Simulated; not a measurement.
# LiCl: two-dimensional strain map

All numbers below come from an electronic-structure code, DFT r2SCAN, scalar-relativistic, plane waves, PAW. The runs took a 500 eV cutoff, a Γ-centred 8×8×8 mesh and Gaussian smearing (0.05 eV). No spin polarisation. Energies are free energies at this smearing, counted from the undisturbed cell; pressure is positive in compression.

Reference structure (as given, not relaxed at this level; it stands at -0.3 GPa):

```yaml
crystal:
  lattice:
    - [0.00000, 2.56476, 2.56476]
    - [2.56476, 0.00000, 2.56476]
    - [2.56476, 2.56476, 0.00000]
  atoms:
    - { symbol: Li, position: [0.00000, 0.00000, 0.00000] }
    - { symbol: Cl, position: [0.50000, 0.50000, 0.50000] }
```

The cell is strained by p along both x and y and by q along z, fractional coordinates fixed. Points are written (p, q).

p was sampled at -0.030, -0.015, 0.000, 0.015, 0.030 and q at -0.030, -0.015, 0.000, 0.015, 0.030.

Q: Where on the computed points is the energy highest, and how high?

A: At (0.030, 0.030): 16.2 meV/atom.

Q: Away from (0, 0), which computed point is lowest?

A: (0.000, -0.015): 0.2 meV/atom.

The map, in meV/atom:

```csv
p \ q,-0.030,-0.015,0.000,0.015,0.030
-0.030,12.6,8.6,6.3,5.5,5.8
-0.015,5.1,2.2,0.9,1.1,2.4
0.000,2.0,0.2,0.0,1.2,3.5
0.015,2.7,2.0,2.8,5.0,8.3
0.030,6.6,6.9,8.8,12.0,16.2
```

Cost: 25 of the runs behind this (r2SCAN single point; inputs of 2 atoms) needed 2.1 to 5.1 s of wall time each (median 3.5 s), on one thread of Arm Neoverse V1. Launch command: `dft run input.yaml --threads 1 --pin off --max-ram 2560MiB --backend cpu --events-out ev --progress --plain --runs-dir out`. The hosts were shared, so the times are rough. The program was a development build.
